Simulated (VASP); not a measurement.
Wanted: the native input for a VASP 6.6.1 run.

| Quantity | Value |
| --- | --- |
| Task | relaxation of cell and atoms |
| Functional | PBE |
| Potentials or basis | VASP PAW PBE potentials, release 64 (Li_sv, Br) |
| Cutoff | 600 eV |
| k mesh | 6 × 6 × 4 |
| Occupations | gaussian, width 0.02 eV |
| Spin | no spin polarisation |
| Dipole correction | no |
| Further INCAR settings | ALGO = Normal; EDIFF = 1e-06; IBRION = 2; EDIFFG = -0.01; NSW = 100; ISIF = 3 |

The structure of LiBr lies in POSCAR:

```
LiBr
1.0
    4.1398711200      0.0000000000      0.0000000000
   -2.0699355600      3.5852334500      0.0000000000
    0.0000000000      0.0000000000      6.6932916600
Li Br
2 2
Direct
    0.6666666900      0.3333333400      0.8768752200
    0.3333333400      0.6666666900      0.3768752500
    0.6666666900      0.3333333400      0.4981227500
    0.3333333400      0.6666666900      0.9981227500
```

The cell comes from a database or a generator and needn't be the stable form of this composition.

These files were run (other wordings do the same):

INCAR

```
ALGO = Normal
EDIFF = 1E-6
EDIFFG = -0.01
ENCUT = 600
GGA = PE
IBRION = 2
ISIF = 3
ISMEAR = 0
LASPH = True
LCHARG = False
LREAL = False
LWAVE = False
NELM = 60
NSW = 100
PREC = Accurate
SIGMA = 0.02
```

KPOINTS

```
k-points
0
Gamma
  6 6 4
```

Potentials or basis: VASP PAW PBE potentials, release 64 (Li_sv, Br).

Run with:

```console
$ cat potpaw_PBE.64/Li_sv/POTCAR potpaw_PBE.64/Br/POTCAR > POTCAR
$ mpirun -np 1 vasp_std > vasp.out
```

It gave:

* Relaxed volume: 25.56 Å³/atom
* Relaxed cell: a = 4.183 Å, b = 4.183 Å, c = 6.749 Å, α = 90.00°, β = 90.00°, γ = 120.00°
* Space group after relaxing (to 0.05 Å): P6_3mc (No. 186)
* Energy gained by relaxing: 1.5 meV/atom
* Ionic steps: 3
* Pressure after relaxing: 0.0 GPa
* Band gap on the k mesh: 4.93 eV, direct

Caveat: the cutoff is under 1.25 times the usual one of these potentials, so pressure, stress and relaxed cells hold a basis-set (Pulay) error.

Wall time 52 s on 1 thread of AMD EPYC 9R14 (Zen 4) (shared host), peak memory 0.24 GiB.
